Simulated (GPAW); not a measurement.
The system is Al.

```
Al
1.0
     0.00000    2.02481    2.02481
     2.02481    0.00000    2.02481
     2.02481    2.02481    0.00000
Al
1
Direct
  0.00000 0.00000 0.00000
```

```yaml
Program: GPAW 26.7.0
Task: relaxation of cell and atoms
Functional: PBEsol
Dispersion: D3(BJ)
Potentials_or_basis: PAW data sets generated in the run's folder for this functional
Cutoff: 600 eV
Basis: pw
k_mesh: 11 × 11 × 11
Occupations: fermi-dirac, width 0.05 eV
Spin: no spin polarisation
```

At the start: pressure -4.9 GPa; volume 16.60 Å³/atom.

Problem. Where does the relaxation end?

Solution. Over 4 steps the energy falls by 15.8 meV/atom and the volume is 15.63 Å³/atom (-5.9 %); space group Fm-3m (No. 225, to 0.05 Å).

The path:
```csv
step,energy change (eV),largest force (eV/Å),pressure (GPa),volume (Å³)
1,0.0000,0.0000,-4.88,16.60
2,-0.0091,0.0000,-3.29,16.25
3,-0.0157,0.0000,0.27,15.58
4,-0.0158,0.0000,-0.01,15.63
```

Final structure:
```
CELL_PARAMETERS angstrom
0.00000 1.98431 1.98431
1.98431 0.00000 1.98431
1.98431 1.98431 0.00000
ATOMIC_POSITIONS crystal
Al 0.00000 0.00000 0.00000
```

The cell as given is a measured one (16.60 Å³/atom); PBEsol+D3(BJ) puts the equilibrium volume -5.9 % from it, thermal expansion not counted.

Caveat: the real-space grid changes only in steps as the cell moves; pairwise dispersion overbinds metals, which lowers pressure and volume.

Run time: a run of the PBEsol+D3(BJ) cell relaxation behind this needed 22 s (wall time) on one thread of Arm Neoverse V1. The host was shared with other jobs.
